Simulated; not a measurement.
# Equation of state of TiRu from a dense series

```yaml
crystal:
  lattice:
    - [3.06700, 0.00000, 0.00000]
    - [0.00000, 3.06700, 0.00000]
    - [0.00000, 0.00000, 3.06700]
  atoms:
    - { symbol: Ti, position: [0.50000, 0.50000, 0.50000] }
    - { symbol: Ru, position: [0.00000, 0.00000, 0.00000] }
```

Atom numbers follow the list: Ti1, Ru2.

The cell comes from COD entry 1527977, which wasn't checked; take it as a given geometry.

Level of theory: DFT, PBEsol, all-electron LAPW, scalar-relativistic.

The runs use a Γ-centred 12×12×12 k mesh, Fermi–Dirac smearing of 0.05 eV, basis error target 0.5 meV/atom, no spin polarisation.

The cell is scaled evenly. Fractional coordinates are held (clamped ions).

```
V (Å³/atom)  P (GPa)
     13.559    10.52
     13.848     4.93
     14.136    -0.10
     14.281    -2.42
     14.425    -4.62
     14.569    -6.70
     14.713    -8.68
     15.002   -12.33
```

(1) Fit a third-order Birch–Murnaghan curve to the pressures.

(2) Predict the pressure at the withheld volume, 15.290 Å³/atom.

## Answers

(1) P = (3B0/2)(y^(7/2) − y^(5/2))[1 + (3/4)(B0′ − 4)(y − 1)] with y = (V0/V)^(2/3) fits within 0.01 GPa for V0 = 14.130 Å³/atom, B0 = 233.8 GPa and B0′ = 4.23.

(2) There y = 0.9488, so the fit gives -15.62 GPa; the run gave -15.59 GPa.

Cost: 9 timed runs behind this (inputs of 2 atoms) took 27 to 34 s of wall time each (median 32 s), on one thread of Arm Neoverse V2. Launch command: `dft run input.yaml --threads 1 --pin off --max-ram 3072MiB --backend cpu --events-out ev --progress --plain --runs-dir out`. The hosts were shared, so the times are rough. The program was a development build.
